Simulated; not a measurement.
## Field gradients of Ta₂O₅ from run to run

Cell of run 1: a computed structure from the Materials Project (it need not be an observed phase).

Space group Pmmn:1 (No. 59); a = 3.8409, b = 13.0373, c = 3.8742 Å.

```csv
site,Wyckoff,site symmetry,x,y,z
Ta,4e,m..,0.0000,0.1458,0.0227
O5,4e,m..,0.5000,0.1852,0.0021
O9,4e,m..,0.0000,0.8511,0.5076
O12,2a,mm2,0.5000,0.5000,0.9950
```

One atom of each set is listed.

All runs are DFT with the program (plane waves and PAW, scalar-relativistic unless spin–orbit coupling is named, Γ-centred meshes, Fermi–Dirac smearing where given) in this cell.

Run 1: PBE, atoms as given; 420 eV, 5×2×5 k-points, smearing 0.02 eV.
Run 2: r2SCAN, atoms as given; 500 eV, 5×2×5 k-points, smearing 0.02 eV.
Run 3: PBE with spin–orbit coupling, atoms as given; 420 eV, 5×2×5 k-points, smearing 0.02 eV.

```csv
run,Ta V_zz (η),O5 V_zz (η),O9 V_zz (η),O12 V_zz (η)
1,-40.7 (0.10),-5.44 (0.49),0.25 (0.65),-4.69 (0.03)
2,?,?,?,?
3,-40.9 (0.10),-5.47 (0.49),0.35 (0.46),-4.70 (0.05)
```

V_zz in 10²¹ V/m².

(1) Estimate the row of run 2.

Results:

(1) Ta: -40.1 (0.12); O5: -5.59 (0.49); O9: 0.45 (0.37); O12: -4.94 (0.04). It lies nearest to run 1, from whose tensors on these sites it differs by 0.65 at most (largest principal value of the difference, on Ta). Taken one at a time, the functional (r2SCAN with its higher cutoff) moves the tensors on these sites by up to 0.65 (largest principal value of the change, on Ta), spin–orbit coupling by 0.22 (Ta).

With these PAW files V_zz is typically within 2 to 3 % of all-electron values, but misses above 10 % occur on Ta.

Timing: 3 timed runs behind this (inputs of 14 atoms) took 23 s to 3 min of wall time each, on one thread of Arm Neoverse V2. Launch command: `dft run input.yaml --threads 1 --pin off --max-ram 2560MiB --backend cpu --events-out ev --progress --plain --runs-dir out`. The hosts were shared, so the times are rough. The program was a development build.
